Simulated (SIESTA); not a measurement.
The system is SiO2.

```xyz
9
Lattice="4.9150 0.0000 0.0000 -2.4575 4.2565 0.0000 0.0000 0.0000 5.4313" Properties=species:S:1:pos:R:3 pbc="T T T"
Si    2.3047    0.0000    1.8104
Si   -1.1523    1.9959    3.6209
Si    1.3051    2.2606    0.0000
O     2.7648    2.4969    4.7892
O     3.2374    0.6137    2.9788
O     1.3702    1.1459    1.1683
O    -1.0873    3.1105    2.4525
O     0.7800    3.6428    0.6421
O     0.3073    1.7596    4.2630
```

The cell comes from a database or a generator and needn't be the stable form of this composition.

Base run:

* Program: SIESTA 5.4.2
* Functional: PBE
* Potentials or basis: PseudoDojo 0.4 standard (PBE files)
* Basis: DZP (energy shift 0.003 Ry)
* Grid cutoff: 800 Ry
* Energy shift: 0.003 Ry
* k mesh: 6 × 6 × 5
* Occupations: fermi-dirac, width 0.05 eV
* Spin: no spin polarisation

Its results: band gap on the k mesh 6.03 eV, indirect (least direct gap 6.34 eV); pressure 7.7 GPa; largest force 0.657 eV/Å.

Task: After a change of settings the same cell gave: band gap on the k mesh 5.59 eV, indirect (least direct gap 5.94 eV); pressure 31.0 GPa; largest force 1.435 eV/Å. Which change was it?
A. functional from PBE to vdW-DF
B. basis from DZP (energy shift 0.003 Ry) to SZ (energy shift 0.003 Ry)
C. functional from PBE to vdW-DF-C09
D. basis from DZP (energy shift 0.003 Ry) to SZP (energy shift 0.003 Ry)

Result: B.

Caveats: the basis of atomic orbitals isn't converged, which shifts pressures, moduli and gaps; an odd mesh through Γ misses points on the zone boundary, where band edges often lie (some runs); the basis has no polarisation orbitals (some runs); the pressure on the cell as given is tens of GPa (some runs); forces of over 1 eV/Å show positions far from the minimum, so gaps and moduli don't describe the material at rest (some runs).

Time and hardware: 13 timed runs behind this (inputs of 9 atoms) took 36 s to 4.5 min of wall time each (median 3 min), on one thread of AMD EPYC 7R43 (Zen 3) or Arm Neoverse V1. Of these: PBE single point, 2 min; PBE band structure (6 runs), 36 s to 4.5 min each; vdW-DF-C09 single point, 3.1 min; vdW-DF single point, 3.1 min. Launch command of the longest: `siesta < SiO2.fdf > SiO2.out 2>&1`. This isn't a like-for-like benchmark. The hosts were shared, so the times are rough.
